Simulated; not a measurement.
# What a change of settings does to a run on InAs

The cell is COD entry 1537448, as deposited and not checked against the literature; nothing was relaxed. It is an old determination, and later ones may differ. The listed cell was then made from it by scaling, straining or moving an atom.

First run: DFT, PBE, all-electron LAPW, scalar-relativistic.

Command: `dft run input.yaml --threads 1 --pin off --max-ram 2048MiB --backend cpu --events-out ev --progress --plain --runs-dir out` The run took 2.6 min on 1 thread of Arm Neoverse V1, on a shared host, peak memory 0.85 GiB.

```yaml
crystal:
  lattice:
    - [0.02268, 3.024, 3.024]
    - [3.024, 0.02268, 3.024]
    - [3.04668, 3.04668, 0.0]
  atoms:
    - { symbol: In, position: [0.0, 0.0, 0.0] }
    - { symbol: As, position: [0.75, 0.75, 0.75] }
kpoints:
  mp_grid: { grid: [10, 10, 10] }
scf:
  occupations: { method: fermi_dirac, width: 0.08 }
hamiltonian:
  xc: pbe
  pseudopotentials: { kind: all_electron, lapw: { basis_error: 0.00025 } }
output:
  forces: true
  stress: true
  eigenvalues: true
```

Result: converged; pressure 3.91 GPa; largest force 0.133 eV/Å; a gap of under 0.03 eV on the k mesh; 7 SCF iterations.

No spin–orbit coupling, which matters for the heavy atoms here.

The input is then changed:

```diff
@@ -8,7 +8,7 @@
     - { symbol: As, position: [0.75, 0.75, 0.75] }
 kpoints:
-  mp_grid: { grid: [10, 10, 10] }
+  mp_grid: { grid: [7, 7, 7] }
 scf:
-  occupations: { method: fermi_dirac, width: 0.08 }
+  occupations: { method: tetrahedron }
 hamiltonian:
   xc: pbe
```

(1) Predict the outcome of the changed run.

Answers

(1) It converged; energy at zero smearing +3.8 meV/atom from the first run; pressure 3.94 GPa; largest force 0.144 eV/Å; a gap of under 0.03 eV on the k mesh; 7 SCF iterations.
